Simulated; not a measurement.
LaRhSi3

**What was measured.** “Specific heat and \muSR study on the noncentrosymmetric superconductor LaRhSi3”, 2011, arxiv:1108.0193 reports, for a powder of LaRhSi3 at 300 K: lattice constant a 4.2694 ± 0.0003 Å; lattice constant c 9.8357 ± 0.001 Å.

Level of theory: DFT, r²SCAN, scalar-relativistic, no spin polarisation; plane waves to 500 eV with PAW datasets, 10×10×10 k-mesh, Gaussian smearing of 0.05 eV. The datasets are the program's generated set soft_2.

```
La Rh Si
1.0
    -2.13665    2.13665    4.92864
     2.13665   -2.13665    4.92864
     2.13665    2.13665   -4.92864
La Rh Si
1 1 3
Direct
  0.99994 0.99994 0.00000
  0.65448 0.65448 0.00000
  0.41136 0.41136 0.00000
  0.26210 0.76210 0.50000
  0.76210 0.26210 0.50000
```

The chain of runs began from a structure of the Materials Project database, expanded in volume; all values here are this work's own. Such entries can be computed or ordered models and not known phases.

The cell above was scaled in volume, and shape and atoms were relaxed at each volume within its symmetry. Energies are counted from the cell above.

The cell is relaxed to zero pressure at this level.

```
V (Å³/atom)  ΔE (meV/atom)  P (GPa)
      17.28           11.6      5.4
      17.64            2.7      2.5
      18.00            0.0      0.0
      18.36            2.7     -2.3
      18.72           10.2     -4.3
      19.26           29.5     -7.0
```

What do the points give for the equilibrium volume, the bulk modulus and its pressure derivative (third-order Birch–Murnaghan)?

V0 = 18.00 Å³/atom, B0 = 121 GPa, B0′ = 4.6.

B0·V0 = 120.9 GPa × 18.00 Å³ = 13.58 eV/atom sets the scale: near the minimum ΔE ≈ ½ B0 V0 x², with x = V/V0 − 1, and a pressure of 1.2 GPa squeezes the volume by about 1 %. At the ends of the curve: x = −4.0 % predicts 10.7 meV/atom and the run gives 11.6; x = +7.0 % predicts 33.5 meV/atom and the run gives 29.5. The lopsidedness is anharmonic: atoms resist being pushed together more than being pulled apart.

**Against experiment.** A measured lattice constant a of LaRhSi3 is 4.2694 Å (300 K; powder; “Specific heat and \muSR study on the noncentrosymmetric superconductor LaRhSi3”, 2011, arxiv:1108.0193); the calculated 4.273 Å misses it by +0.1 %. Measured lattice constant c of LaRhSi3: 9.8357 Å (300 K; powder; “Specific heat and \muSR study on the noncentrosymmetric superconductor LaRhSi3”, 2011, arxiv:1108.0193). This calculation gives 9.857 Å (+0.2 %). The calculation is for a static lattice, without zero-point motion or thermal expansion.

Spin–orbit coupling, which matters for such heavy elements, is left out. The run is a metal.

Wall-clock times with 5 atoms in the input, where recorded: r2SCAN fixed-volume relaxation (5 runs), 65 to 82 s each; r2SCAN single point, 84 s. They ran on 4 threads of Arm Neoverse V2. Launch command: `dft run input.yaml --threads 4 --pin off --max-ram 7168MiB --backend cpu --events-out ev --progress --plain --runs-dir out`. The times give a sense of scale, and aren't a controlled comparison. The hosts were shared, and the program was a development build.
